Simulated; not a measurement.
MnAu (Pm-3m): the held moment from field and pressure

```xyz
2
Lattice="3.2078 0.0000 0.0000 0.0000 3.2078 0.0000 0.0000 0.0000 3.2078" Properties=species:S:1:pos:R:3 pbc="T T T"
Mn    1.6039    1.6039    1.6039
Au    0.0000    0.0000    0.0000
```

The source of the geometry is a structure from the Materials Project; atoms and cell stay fixed.

Functional, mesh and filling: PBE, 9×9×9 k mesh, Fermi–Dirac smearing of 0.03 eV. PAW means the program on its default frozen-core files. Site moments are integrated in spheres about the atoms. Start moments (μB): Mn1 4.

The free run ends with 4.16 μB per cell. Further runs hold the cell's moment M by two Fermi levels; B is half their difference over μB, positive where the field raises M. Some of them:

```json
{"M (μB/cell)": "2.08", "B (T)": "-8934", "ΔF over the free run (meV/cell)": "1011.2", "pressure (GPa)": "-11.7"}
{"M (μB/cell)": "3.54", "B (T)": "-7648", "ΔF over the free run (meV/cell)": "138.2", "pressure (GPa)": "-2.9"}
{"M (μB/cell)": "5.62", "B (T)": "30827", "ΔF over the free run (meV/cell)": "1219.5", "pressure (GPa)": "15.2"}
```

Another run of the series gave B (T) = 16823, ΔF over the free run (meV/cell) = 385.3, pressure (GPa) = 7.6. Which moment was held?
A. 1.04
B. 5.00
C. 2.91
D. 4.58

B. M (μB/cell) = 5.00.

Another run of the series gave B (T) = 7731, ΔF over the free run (meV/cell) = 93.9, pressure (GPa) = 3.8. Which moment was held?
A. 4.58
B. 1.04
C. 5.00
D. 2.91

A. M (μB/cell) = 4.58.

The whole series:

| M (μB/cell) | B (T) | ΔF over the free run (meV/cell) | pressure (GPa) |
| --- | --- | --- | --- |
| 1.04 | -4083 | 1444.2 | -16.0 |
| 2.08 | -8934 | 1011.2 | -11.7 |
| 2.91 | -11433 | 513.2 | -7.2 |
| 3.54 | -7648 | 138.2 | -2.9 |
| 4.58 | 7731 | 93.9 | 3.8 |
| 5.00 | 16823 | 385.3 | 7.6 |
| 5.62 | 30827 | 1219.5 | 15.2 |

The runs typed with the search for lower states off end where their start leads. Spin–orbit coupling is left out although heavy atoms are present. None of this fixes the real material's magnetic order: only patterns that fit the cell were computed, at zero temperature, with a functional that can overstate moments.

Timing: 8 timed runs behind this (inputs of 2 atoms) took 3.5 to 5 s of wall time each (median 4.3 s), on one thread of Arm Neoverse V2. Launch command: `dft run input.yaml --threads 1 --pin off --max-ram 3072MiB --backend cpu --events-out ev --progress --plain --runs-dir out`. The hosts were shared, so the times are rough. The program was a development build.
